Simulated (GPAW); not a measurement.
TaS2, 3 atoms in the cell. Symmetry: R-3m, No. 166, trigonal system. The conventional cell has a = 3.320 Å, b = 3.320 Å, c = 18.290 Å, α = 90.00°, β = 90.00°, γ = 120.00°. Ta (site symmetry -3m) is surrounded by 6 S at 2.45 Å. S (site symmetry 3m) has 3 Ta at 2.45 Å as nearest neighbours. Measurements of this composition are mostly on another form, of space group No. 194.

| Item | Value |
| --- | --- |
| Program | GPAW 26.7.0 |
| Task | single point |
| Functional | PBE |
| Potentials or basis | GPAW PAW data sets (gpaw-data 1.2.1) |
| Cutoff | 600 eV |
| Basis | pw |
| k mesh | 9 × 9 × 9 |
| Occupations | fermi-dirac, width 0.05 eV |
| Spin | no spin polarisation |
| Maxiter | 150 |

Potentials or basis: GPAW PAW data sets (gpaw-data 1.2.1), pw.

Run with:

```console
$ OMP_NUM_THREADS=1 python run.py
```

Hardware: 1 thread of Intel(R) Xeon(R) Platinum 8488C (Sapphire Rapids) (shared host).

How long does it take, and how much memory?

Run time: 3 min on 1 thread of Intel(R) Xeon(R) Platinum 8488C (Sapphire Rapids), on a shared host, peak memory 0.33 GiB. Counts: scf iterations 10, plane waves 1987, bands 25, k points 85.
